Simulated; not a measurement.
# Ba2HN: pressure against volume

An exercise on one series of results from a longer session: the logs are not shown, and one member is left open.

Method: DFT PBEsol, scalar-relativistic.

## The system as given

Symmetry: R-3m, No. 166, trigonal system. The conventional cell has a = 4.026 Å, b = 4.026 Å, c = 20.493 Å, α = 90.00°, β = 90.00°, γ = 120.00°. Around Ba (site symmetry 3m) lie 3 N at 2.77 Å and 3 H at 3.01 Å. Around H (site symmetry -3m) lie 6 Ba at 3.01 Å. N (site symmetry -3m) has 6 Ba at 2.77 Å in its first shell of neighbours.

As a file:

```xyz
4
Lattice="2.0130 1.1622 6.8310 -2.0130 1.1622 6.8310 0.0000 -2.3244 6.8310" Properties=species:S:1:pos:R:3 pbc="T T T"
Ba    0.0000    0.0000    4.9191
Ba    0.0000    0.0000   15.5739
H     0.0000    0.0000    0.0000
N     0.0000    0.0000   10.2465
```

Atoms are numbered in the order of the input: Ba1, Ba2, H3, N4.

Set-up of the first run:

The input, input.yaml:

```yaml
crystal:
  lattice:
    - [1.9857943305, 1.1464988913, 6.7386778719]
    - [-1.9857943305, 1.1464988913, 6.7386778719]
    - [0.0, -2.2929977825, 6.7386778719]
  atoms:
    - { symbol: Ba, position: [0.24004, 0.24004, 0.24004] }
    - { symbol: Ba, position: [0.75996, 0.75996, 0.75996] }
    - { symbol: H, position: [0.0, 0.0, 0.0] }
    - { symbol: "N", position: [0.5, 0.5, 0.5] }
kpoints:
  mp_grid: { grid: [9, 9, 9] }
  band_path:
    path:
      - [0.0, 0.0, 0.0]
      - [0.5, 0.5, 0.5]
      - [0.8140355855, 0.1859644145, 0.5]
      - [0.5, -0.1859644145, 0.1859644145]
      - [0.5, 0.0, 0.0]
      - [0.0, 0.0, 0.0]
      - [0.3429822072, -0.3429822072, 0.0]
      - [0.6570177928, 0.0, 0.3429822072]
      - [0.5, 0.0, 0.5]
    npoints: 5
scf:
  occupations: { method: fermi_dirac, width: 0.01 }
hamiltonian:
  xc: pbesol
  pseudopotentials: { kind: all_electron, lapw: { basis_error: 0.001 } }
output:
  forces: true
  stress: true
  eigenvalues: true
```

The run is started by

```console
dft run input.yaml --threads 1 --pin off --max-ram 4096MiB --backend cpu --events-out ev --progress --plain --runs-dir out
```

Among the steps run: Volume × 0.96, LAPW; Volume × 0.96, PAW; Volume × 0.96, crystal datasets; Volume × 0.99, LAPW; Volume × 0.99, PAW; Volume × 0.99, crystal datasets; Volume × 1.02, LAPW; Volume × 1.02, PAW; Volume × 1.02, crystal datasets; Volume × 1.06, LAPW; Volume × 1.06, PAW; Volume × 1.06, crystal datasets.

One table of the session follows, with a row left open; its other results are not shown here.

| method | volume (Å³/atom) | pressure (GPa) | gap on the k mesh (eV) | largest force (eV/Å) |
| --- | --- | --- | --- | --- |
| LAPW | 23.013 | -0.04 | 1.01 | 0.014 |
| LAPW | 23.732 | ? | ? | ? |
| LAPW | 24.451 | -2.65 | 1.12 | 0.316 |
| LAPW | 25.410 | -3.98 | 1.17 | 0.499 |
| PAW | 23.013 | -0.05 | 1.01 | 0.012 |
| PAW | 23.732 | -1.46 | 1.07 | 0.162 |
| PAW | 24.451 | -2.66 | 1.12 | 0.318 |
| PAW | 25.410 | -3.99 | 1.17 | 0.500 |
| crystal datasets | 23.013 | -0.05 | 1.01 | 0.014 |
| crystal datasets | 23.732 | -1.45 | 1.07 | 0.161 |
| crystal datasets | 24.451 | -2.65 | 1.12 | 0.316 |
| crystal datasets | 25.410 | -3.98 | 1.17 | 0.499 |

Q: Estimate the row for LAPW, 23.732 from the others.

**Answer.** pressure (GPa): -1.45; gap on the k mesh (eV): 1.07; largest force (eV/Å): 0.160.

Caveats from the session: Warnings in the runs' records: gradients without spin orbit, crystal datasets made.

Time and hardware: 12 timed runs behind this (inputs of 4 atoms) took 12 to 92 s of wall time each (median 33 s), on one thread of Arm Neoverse V1. The hosts were shared, so the times are rough. The program was a development build.
